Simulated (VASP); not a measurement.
TiTe:

```xyz
4
Lattice="3.8420 0.0000 0.0000 -1.9210 3.3273 0.0000 0.0000 0.0000 6.4030" Properties=species:S:1:pos:R:3 pbc="T T T"
Te    1.9210    1.1091    4.8022
Te    0.0000    2.2182    1.6007
Ti    0.0000    0.0000    3.2015
Ti    0.0000    0.0000    0.0000
```

| Quantity | Value |
| --- | --- |
| Program | VASP 6.6.1 |
| Task | single point |
| Functional | PBE |
| Potentials or basis | VASP PAW PBE potentials, release 64 (Te, Ti_sv) |
| Cutoff | 520 eV |
| k mesh | 8 × 8 × 4 |
| Occupations | fermi-dirac, width 0.05 eV |
| Spin | no spin polarisation |

On this cell: pressure 7.9 GPa; largest force under 0.003 eV/Å; band gap on the k mesh none (metal or under the smearing width).

The same run follows on a disturbed copy (atoms moved at random, drawn with an rms of 0.05 Å):

```
CELL_PARAMETERS angstrom
3.84200 0.00000 0.00000
-1.92100 3.32727 0.00000
0.00000 0.00000 6.40300
ATOMIC_POSITIONS crystal
Te 0.67805 0.33332 0.75643
Te 0.33955 0.66616 0.24633
Ti 0.00562 0.00333 0.49866
Ti 0.98977 0.99807 0.00130
```

Question: What does the disturbed cell give?

Answer: The energy (extrapolated to zero smearing) moves by +10.1 meV/atom; pressure 8.1 GPa; largest force 0.701 eV/Å; band gap on the k mesh none (metal or under the smearing width).

Forces on the atoms (eV/Å):
```
Te  -0.432  0.043 -0.550
Te  -0.251  0.010  0.422
Ti   0.057 -0.108  0.155
Ti   0.627  0.055 -0.027
```

Stress tensor (GPa, compression positive):
```
 6.20 -0.31  0.03
-0.31  6.18 -0.15
 0.03 -0.15 11.99
```

Time and hardware: of two timed runs behind this (PBE single point; inputs of 4 atoms), the shorter took 43 s of wall time and the longer 3.6 min, on one MPI rank of Intel Xeon Platinum 8559C (Emerald Rapids). Launch command: `mpirun -np 1 vasp_std > vasp.out`. The hosts were shared with other jobs, which can slow a run.
